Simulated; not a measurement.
# NbP: relaxing the atoms and phonons

The task, for NbP: 2 runs in a chain (relaxing the atoms and phonons).

Method: DFT LDA, scalar-relativistic, plane waves, PAW.

**Experimental background.**

From “Comparative Raman study of Weyl semimetals TaAs, NbAs, TaP and NbP”, 2016, arxiv:1603.05741, for a bulk crystal of NbP at 300 K: Raman line 375.5 cm⁻¹.

The results are compared with them further down.

## 1. The starting structure

The structure is tetragonal, space group I4_1md (No. 109). Conventional cell: a = 3.350 Å, b = 3.350 Å, c = 11.480 Å, α = 90.00°, β = 90.00°, γ = 90.00°. Nb (site symmetry 2mm) is surrounded by 6 P at 2.55 Å. P (site symmetry 2mm) is surrounded by 6 Nb at 2.55 Å.

Coordinates:

```cif
data_structure
_symmetry_space_group_name_H-M 'I4_1md'
_symmetry_Int_Tables_number 109
_cell_length_a 3.3498
_cell_length_b 3.3498
_cell_length_c 11.4802
_cell_angle_alpha 90.000
_cell_angle_beta 90.000
_cell_angle_gamma 90.000
_cell_volume 128.82
loop_
_atom_site_label
_atom_site_type_symbol
_atom_site_symmetry_multiplicity
_atom_site_Wyckoff_symbol
_atom_site_fract_x
_atom_site_fract_y
_atom_site_fract_z
_atom_site_occupancy
Nb1 Nb 4 a 0.00000 0.00000 0.24988 1
P1 P 4 a 0.00000 0.00000 0.83275 1
```

The structure rests on an entry of the Materials Project (structure only); cell or positions may have been set otherwise for this series.

## 2. Relaxing the atoms: NbP, no spin

input.yaml

```yaml
crystal:
  lattice:
    - [-1.6749232544, 1.6749232544, 5.7401081759]
    - [1.6749232544, -1.6749232544, 5.7401081759]
    - [1.6749232544, 1.6749232544, -5.7401081759]
  atoms:
    - { symbol: Nb, position: [0.4998808, 0.4998808, 0.0] }
    - { symbol: Nb, position: [0.2498808, 0.7498808, 0.5] }
    - { symbol: P, position: [0.08274777, 0.08274777, 0.0] }
    - { symbol: P, position: [0.83274777, 0.33274777, 0.5] }
scf:
  occupations: { method: gaussian, width: 0.05 }
output:
  forces: true
  stress: true
  eigenvalues: true
  write_density: true
  write_potential: true
  elf: true
  volumetric_format: npy
kpoints:
  mp_grid: { grid: [9, 9, 9] }
hamiltonian:
  xc: lda
relax:
  f_tol: 0.003
  max_steps: 60
```

Command:

```sh
$ dft run input.yaml --threads 8 --pin off --max-ram 32768MiB --backend cpu --events-out ev --progress --plain --runs-dir out
```

Log:

```text
Warning: output.stress: scf.convergence.dr2_threshold = 9e-9 eV (the default of a walk held to its f_tol) is looser than the 4e-10 eV advised for a printed stress (1e-10 eV for each atom of the cell: 4). What an SCF threshold leaves in a stress goes as its square root, and in the free energy as the threshold itself, and one threshold admits the most on a small cell: of the crystals measured, under no hybrid functional and no lock of the moments, on runs that ended without the residual-converged pass, on stresses that held no estimate of that error, the worst erred by over 100 MPa in a component at 1e-7 eV an atom and by under 5 at 1e-10. Every solve of this run answers to scf.convergence.dr2_threshold, and the tensor of one is reported: a single SCF on the reported geometry and on this run's grids (its basis.xc_grid and basis.ecutrho_ratio typed), with scf.convergence.dr2_threshold at 4e-10 eV or tighter, prints it and tightens no other solve. Else set scf.convergence.dr2_threshold to 4e-10 eV or tighter. The threshold is an SCF's pass mark: one that does not reach it within its budget of iterations ends unconverged, or closes short of it on a stop that the run arms, and scf.convergence.dr2_threshold's page says what that costs each kind of run
Warning: RAYON_NUM_THREADS=8 ignored (pool sized by the plan → 8); use --threads N
basis.fft_grid_basis auto: the FFT boxes are laid along the combinations [[1, -1, 0], [0, 1, 0], [1, 0, 1]] of the cell's own vectors, 4.737, 6.210 and 3.350 Å long. The dense box has 32×45×24 points. Along the cell's own vectors, as sized, it would have 45×45×45, 2.64 times as many. Of the 8 symmetry operations that the crystal satisfies within crystal.symmetry.tolerance (time reversal apart; of a slab, those that keep its plane) the dense box along the cell's own vectors carries 8, and the one as laid loses 7 of those. basis.fft_grid_basis: typed keeps the cell's own vectors: state it where this run's energies or levels are differenced outside the engine with another run's, or held beside a run that keeps those vectors. Those combinations have planes normal to reciprocal vector 3, as the cell's own vectors have. Each planar average written beside output.write_density, output.write_potential has a row for each plane of the box: 24. The volumetric files lie along those combinations, not along the cell's own vectors: a cube or XSF file states them, and fields.json those of NumPy files.
Engine: dft, x86_64-unknown-linux-gnu
Pseudopotentials: kind: paw
Pseudopotential: Nb, paw, valence charge 13, recommended cutoff 420 eV (normal), Nb.paw
Pseudopotential: P, paw, valence charge 5, recommended cutoff 420 eV (normal), P.paw
Functional definition: SPW92
  exchange = slater_x
  correlation = pw_c
Crystal: 4 atoms, lattice volume = 64.412 Å³
Basis set: ecut = 420 eV, 1231 PW (Γ), FFT grids on a1−a2, a2, a1+a3
Bands: 22, of which v1, the nominal top of the filled ones, is band 18 counted from 1 (17 counted from 0)
Symmetry: 8 space group operations
Space group: I41md (ITA 109), of the structure as read, at distance tolerance 4.0e-5 Å
k-points: 75 of 729 (time reversal used)
Non-local potential: Nb, projectors of the file, l = 0: 3, l = 1: 2, l = 2: 2, l = 3: 1
Non-local potential: P, projectors of the file, l = 0: 2, l = 1: 2, l = 2: 2
PAW form: soft (Blöchl's): semilocal exchange-correlation on the pseudo side does not see the compensation charge
PAW frozen core: Nb, regenerated for the run's functional, and the local potential with it (the file was generated under x = pbe(κ = 0.804, μ = 0.2195149727645171), c = pbe(β = 0.06672455060314922))
PAW frozen core: P, regenerated for the run's functional, and the local potential with it (the file was generated under x = pbe(κ = 0.804, μ = 0.2195149727645171), c = pbe(β = 0.06672455060314922))
PAW one-centre angular grid: Nb, 590 points (default); XC on 64 Gauss nodes
PAW one-centre angular grid: P, 110 points (default); XC on 64 Gauss nodes
Initial density: superposition of atomic densities (neutral atoms: chi_scale 0, normalization atom), corrected by the library's trained network
Initial wavefunctions: pseudopotential atomic-orbital guess
Functional: x = slater, c = lda
SCF iter   1: F=—  HF=-10341.487478 eV  |F-HF|=—  |Δ(HF+E_count)|=         —  Δρ=9.80e-3  dr2=3.12e-2  ethr=1.77e-3  ⟨swp⟩=6.0  Hψ=8321  notcnv=0
preconditioner: auto → Kerker (q_TF=auto, 2.476 Å⁻¹)  [metal: Δε(μ)=0.037 eV  Ē_g=6.467 eV  σ=0.050 eV  W_gap=0.39  n_scr=12 (ndim 8)  ℏωp=20.7 eV  f_vac=0.000  D(μ)=0.75/eV (n_scr^D=2)]
SCF iter   2: F=—  HF=-10341.482370 eV  |F-HF|=—  |Δ(HF+E_count)|=   5.11e-3  Δρ=5.39e-3  dr2=9.04e-3  ethr=8.67e-5  ⟨swp⟩=1.4  Hψ=2281  notcnv=0
SCF iter   3: F=—  HF=-10341.480591 eV  |F-HF|=—  |Δ(HF+E_count)|=   1.78e-3  Δρ=6.96e-4  dr2=3.21e-4  ethr=2.51e-5  ⟨swp⟩=2.5  Hψ=2355  notcnv=0
SCF iter   4: F=—  HF=-10341.480505 eV  |F-HF|=—  |Δ(HF+E_count)|=   8.63e-5  Δρ=1.51e-4  dr2=1.56e-5  ethr=8.92e-7  ⟨swp⟩=2.4  Hψ=2375  notcnv=0
SCF iter   5: F=—  HF=-10341.480502 eV  |F-HF|=—  |Δ(HF+E_count)|=   3.09e-6  Δρ=2.64e-5  dr2=4.34e-7  ethr=4.33e-8  ⟨swp⟩=2.3  Hψ=2399  notcnv=0
SCF iter   6: F=-10341.480502 eV  HF=-10341.480502 eV  |F-HF|=2.00e-9  |Δ(HF+E_count)|=   2.92e-9  Δρ=4.40e-6  dr2=1.11e-8  ethr=6.25e-10  ⟨swp⟩=9.1  Hψ=11358  notcnv=0
SCF 1 converged in 6 iterations: F = -10341.480502 eV  dr2 = 1.11e-8
relax step   1: F+E_penalty+E_count = -10341.48050208 eV  Δ(F+E_penalty+E_count) = +0.000e0 eV  max|allowed force component| = 8.250e-3 eV/Å  Δτ_max = 0.0000 Å  (6 SCF iters, dr2 threshold 2.25e-7 eV, accepted)
Initial density: handed on by an earlier stage of this run
Initial wavefunctions: those handed on with the density
iter 1 solved again at ethr=3.01e-9 eV; its pass at ethr=3.10e-3 eV (dr2=1.08e-6 eV) is discarded
SCF iter   1: F=—  HF=-10341.480509 eV  |F-HF|=—  |Δ(HF+E_count)|=         —  Δρ=5.04e-5  dr2=1.22e-6  ethr=3.01e-9  ⟨swp⟩=2.1  Hψ=5817  notcnv=0
preconditioner: auto → Kerker (q_TF=auto, 2.476 Å⁻¹)  [metal: Δε(μ)=0.033 eV  Ē_g=6.442 eV  σ=0.050 eV  W_gap=0.33  n_scr=12 (ndim 8)  ℏωp=20.7 eV  f_vac=0.000  D(μ)=0.86/eV (n_scr^D=2)]
SCF iter   2: F=—  HF=-10341.480508 eV  |F-HF|=—  |Δ(HF+E_count)|=   2.75e-7  Δρ=2.93e-5  dr2=4.24e-7  ethr=3.01e-9  ⟨swp⟩=1.0  Hψ=1650  notcnv=0
iter 3 did not close the SCF: its close was put off for the readings that it lacked (scf_convergence_deferred on its scf_iter line)
SCF iter   3: F=-10341.480508 eV  HF=-10341.480508 eV  |F-HF|=7.31e-10  |Δ(HF+E_count)|=   1.45e-7  Δρ=2.53e-6  dr2=3.08e-9  ethr=1.18e-9  ⟨swp⟩=2.1  Hψ=2370  notcnv=0
iter 4 did not close the SCF: its close was put off for the readings that it lacked (scf_convergence_deferred on its scf_iter line)
SCF iter   4: F=-10341.480508 eV  HF=-10341.480508 eV  |F-HF|=2.91e-11  |Δ(HF+E_count)|=  6.28e-10  Δρ=4.56e-7  dr2=9.27e-11  ethr=8.55e-12  ⟨swp⟩=2.3  Hψ=2687  notcnv=0
iter 5 did not close the SCF: its close was put off for the readings that it lacked (scf_convergence_deferred on its scf_iter line)
SCF iter   5: F=-10341.480508 eV  HF=-10341.480508 eV  |F-HF|=1.82e-12  |Δ(HF+E_count)|=  1.09e-11  Δρ=7.49e-8  dr2=3.27e-12  ethr=1.00e-12  ⟨swp⟩=1.0  Hψ=1650  notcnv=0
SCF iter   6: F=-10341.480508 eV  HF=-10341.480508 eV  |F-HF|=1.82e-12  |Δ(HF+E_count)|=    0.00e0  Δρ=1.57e-8  dr2=1.56e-13  ethr=1.00e-12  ⟨swp⟩=4.0  Hψ=6871  notcnv=0
SCF 2 converged in 6 iterations: F = -10341.480508 eV  dr2 = 1.56e-13
relax step   2: F+E_penalty+E_count = -10341.48050830 eV  Δ(F+E_penalty+E_count) = -6.223e-6 eV  max|allowed force component| = 7.607e-4 eV/Å  Δτ_max = 0.0004 Å  (6 SCF iters, accepted)
SCF converged after 6 iterations
Free energy (F): -10341.480508 eV
Harris-Foulkes:  -10341.480508 eV  (|F-HF|=1.82e-12)
Internal energy: -10341.479433 eV  (E = F + TS)
E sigma→0 (E₀):  -10341.479971 eV
Entropy (-TS):   -0.001075 eV (-0.269 meV/atom)
Fermi energy:    14.624326 eV
--- Per-component energies (eV) ---
  E_band       = -154.529801
  E_kinetic    = 934.269059
  E_local      = -1742.176921  (includes V_loc(G=0)·N_el)
  E_nonlocal   = 316.794826
  E_hartree    = 562.460096
  E_xc         = -474.234822
  E_vxc        = -550.958360  (∫ρ·V_xc dr)
  E_paw        = -7009.820858  (= ΣΔE_a)
  E_vpaw       = -237.378618  (= ΣTr[D̂ρ^β])
  E_aug_tail   = 0.000020  (compensation charges beyond the density's cutoff)
  E_ewald      = -2929.856926
  E_core_change = 1.086092  (= ΣΔE_core)
  E_smearing   = -0.001075  (= −TS)
  E_closure    = 0.000000  (closes the sum)
  Σ components = -10341.480508   (vs F -10341.480508, Δ=0.00e0)
--- Forces (eV/Å), atoms counted from 1 ---
  atom   1  Nb    -0.00000000     0.00000000    -0.00076068
  atom   2  Nb     0.00000000     0.00000000    -0.00076068
  atom   3  P     -0.00000000    -0.00000000     0.00076065
  atom   4  P      0.00000000    -0.00000000     0.00076065
  max |Σ_I F_I| component: 5.29e-8 eV/Å
--- Stress (GPa, compression-positive) ---
       -9.439380      -0.000000      -0.000000
       -0.000000      -9.439380       0.000000
       -0.000000      -0.000000      -9.114505
  P = ⅓ Tr σ = -9.3311 GPa (-93.311 kbar)
--- Band table (eV; the first three rows and the last of 75) ---
  k-point 0: bands = ["-40.1806", "-40.1435", "-16.5080", "-16.3118", "-16.3118", "-16.1645", "-16.1645", "-16.1234", "1.9409", "4.3406", "8.4705", "11.5842", "12.3849", "12.3849", "12.4651", "12.8764", "13.2578", "13.2578", "15.4180", "16.1785", "17.2305", "17.7277"]
  k-point 1: bands = ["-40.1754", "-40.1406", "-16.4917", "-16.3450", "-16.3364", "-16.1977", "-16.1893", "-16.1205", "2.2677", "4.4406", "8.6577", "11.1220", "12.0118", "12.1635", "12.1716", "12.7596", "13.4271", "13.5451", "15.0029", "15.4849", "17.1662", "17.3297"]
  k-point 2: bands = ["-40.1619", "-40.1338", "-16.4667", "-16.4234", "-16.3797", "-16.2683", "-16.2475", "-16.1280", "3.0941", "4.5980", "9.2804", "10.0688", "10.7587", "11.5736", "11.6115", "12.8005", "13.8373", "13.9861", "14.6725", "15.4261", "16.5753", "17.7730"]
  k-point 74: bands = ["-40.1606", "-40.1595", "-16.3682", "-16.3179", "-16.3164", "-16.2998", "-16.1822", "-16.1536", "3.0299", "3.0647", "10.4265", "10.6439", "11.4101", "11.7491", "11.9562", "12.5050", "13.5155", "14.2709", "15.3385", "16.4247", "16.4852", "16.9736"]
--- Relaxed structure (2 steps of the walk, 2 accepted, 0 SCFs on fresh bases) ---
  F+E_penalty+E_count = -10341.48050830 eV   max|allowed force component| = 7.607e-4 eV/Å
  atoms:
    - { symbol: Nb, position: [0.49991698813203317, 0.49991698813203317, 3.269918944025381e-34] }
    - { symbol: Nb, position: [0.2499169881320331, 0.7499169881320331, 0.5] }
    - { symbol: P, position: [0.08271158186796689, 0.08271158186796689, 3.988582448206783e-34] }
    - { symbol: P, position: [0.8327115818679669, 0.33271158186796695, 0.5] }
```

Wall time 3.2 s (8 threads of Intel Xeon Platinum 8259CL at 2.50GHz (Skylake/Cascade Lake), shared host); peak memory 0.61 GiB.

The steps of the relaxation:

```
step  energy from step 1 (eV/cell)  largest force component (eV/Å)
   1                        0.0000                          0.0083
   2                        0.0000                          0.0008
```

Step 1 is the start.

The maps below are laid out on this run's own conventional cell (a, b, c = 3.350, 3.350, 11.480 Å).

Density in a lattice plane of the grid's cell (edges 3.35 and 11.48 Å, at 0.000 of the third edge), which holds Nb and P.

Values in e/Å³, 12 rows by 6 columns:
```
0.08 0.14 0.36 0.57 0.36 0.14
0.17 0.35 0.66 0.04 0.66 0.35
0.19 0.24 0.37 0.44 0.37 0.24
0.15 0.13 0.09 0.08 0.09 0.13
0.80 0.39 0.18 0.16 0.18 0.39
4.25 3.86 0.37 0.19 0.37 3.86
0.80 0.42 0.19 0.15 0.19 0.42
0.20 0.21 0.41 0.82 0.41 0.21
0.20 0.37 3.78 4.50 3.78 0.37
0.56 0.48 0.50 0.82 0.50 0.48
0.04 0.68 0.39 0.20 0.39 0.68
0.44 0.35 0.23 0.20 0.23 0.35
```
Columns run along the first of these edges and rows up along the second, over one cell in 6 and 12 even steps from the bottom left corner. Atoms in the plane (fractional): Nb at (0.00, 0.50), Nb at (0.50, 0.25), P at (0.00, 0.08), P at (0.50, 0.83).

ELF in the same plane.

Ten even steps from ' ' (0.00) to '@' (0.84):
```
....--**##**--..
  ::**@@@@@@**::
..++%%::  ::%%++
--##@@**..**@@##
==++##%%##%%##++
++==--::..::--==
**==::..  ..::==
::::..........::
@@%%--::--::--%%
  ##**::--::**##
@@%%--::++::--%%
..::--++**++--::
::::::::::::::::
::..::%%%%%%::..
--..**%%..%%**..
##==--%%%%%%--==
@@@@**::..::**@@
  --@@**::++@@--
  ++@@++::++@@++
####**==--==**##
```
Columns run along the first of these edges and rows up along the second, over one cell in 8 and 20 even steps from the bottom left corner. Atoms in the plane (fractional): Nb at (0.00, 0.50), Nb at (0.50, 0.25), P at (0.00, 0.08), P at (0.50, 0.83).

Both are smooth fields of the valence electrons: close to the nuclei they are not physical.

Outside the cores ELF peaks at 0.86 beside P, off the lines to its neighbours, 0.9 Å from P; 0.55 between the atoms, 1.9 Å from Nb.

(Part 1 of 2 ends here.)
